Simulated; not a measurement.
InP: a fit and a missing row

InP, P6_3mc, a = 4.170 Å, c = 6.844 Å. This isn't the usual stable structure of the compound. The program: r2SCAN, PAW, 500 eV, Γ-centred 6×6×4 mesh on 4 atoms, Gaussian smearing 0.02 eV; no spin polarisation. Shape and atoms are relaxed at each volume; pressure is positive in compression.

```tsv
V (Å³/atom)	P (GPa)
24.225	4.81
24.998	2.19
25.771	-0.03
26.545	-1.91
27.318	?
```

Q: Take V0 = 25.771 Å³/atom, count pressures from its P0 = -0.03 GPa, fit the third-order Birch–Murnaghan form to the other rows, and predict the missing pressure.

A: With the Eulerian strain f = ½[(V0/V)^(2/3) − 1] and y = (P − P0)/[3f(1 + 2f)^(5/2)], the form is the line y = B0 + 1.5 B0 (B0′ − 4) f. Rows (f, y): 0.02105, 69.1; 0.01026, 68.6; -0.00977, 67.4. Means f = 0.007180, y = 68.367; Σ(Δf)² = 0.0004892, ΣΔfΔy = 0.02727; the slope is their ratio. y = 67.97 + 55.76 f GPa, so B0 = 68.0 GPa and B0′ = 4 + 2 × (55.76)/(3 × 67.97) = 4.55. At V = 27.318, f = -0.01906, y = 66.91 and P = -3.50 GPa. The run gave -3.50 GPa, the same to the digits shown. The form still works here, 33 % of the fitted range beyond its end.

Wall time of the runs with 4 atoms in the input, where recorded: r2SCAN fixed-volume relaxation (4 runs), 52 to 81 s each on one thread of AMD EPYC 7571; r2SCAN cell relaxation, 93 s on one thread of Intel Xeon at 2.5 GHz (Skylake/Cascade Lake). Each time covers all that its run computed. The hosts were shared, and the program was a development build.
